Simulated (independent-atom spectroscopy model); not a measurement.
Calculated thin-foil intensities (RBEB ionisation, xraylib yields and rates) for an ideal detector. Only a fixed set of main lines is modelled (Kα, Kβ; from Sc Lℓ, Lη, Lα, Lβ1-4,6,15, Lγ1-3; from Gd Mα and Mβ, which are rough), and Siegbahn partners within 80 eV are merged at their weighted mean. Lines under 0.5 % are left out. Conditions: 200 keV beam, spectrum up to 20 keV.

Q: Every element of the compound shows at least one peak. Which elements are present, and in what ratio?

```
energy (keV)  relative intensity
       1.293                 4.3
       1.339                 1.6
       1.481               100.0
       1.523                0.50
       1.526                43.0
       1.598                 5.8
       3.045                 1.4
       3.443                37.9
       3.663                16.0
       3.734                 6.7
       3.795                0.69
       3.905                 4.5
       4.132                 1.9
       4.285                17.9
       4.376                 1.3
       4.620                 8.0
       4.690                 3.2
       4.935                 2.7
       5.281                 1.2
       5.549                0.71
      11.908                70.2
      13.290                10.7
      13.469                0.81
```

In this model the signal per atom, relative to the largest, is 1.00 for the peak at 1.481, 0.946 for the peak at 3.443, 0.894 for the peak at 4.285.

A: CsSn₂Br₅. Assignments: 1.293 Br Lℓ, 1.339 Br Lη, 1.481 Br Lα1,2, 1.523 Br Lβ6, 1.526 Br Lβ1, 1.598 Br Lβ3,4, 3.045 Sn Lℓ, 3.443 Sn Lα1,2, 3.663 Sn Lβ1, 3.734 Sn Lβ3,4, 3.795 Cs Lℓ, 3.905 Sn Lβ2,15, 4.132 Sn Lγ1, 4.285 Cs Lα1,2, 4.376 Sn Lγ2,3, 4.620 Cs Lβ1, 4.690 Cs Lβ3,4, 4.935 Cs Lβ2,15, 5.281 Cs Lγ1, 5.549 Cs Lγ2,3, 11.908 Br Kα1,2, 13.290 Br Kβ1,3, 13.469 Br Kβ2. Intensity over signal per atom gives Br 100.0/1.00 ≈ 100, Sn 37.9/0.946 ≈ 40, Cs 17.9/0.894 ≈ 20, in the ratio 5 : 2 : 1.
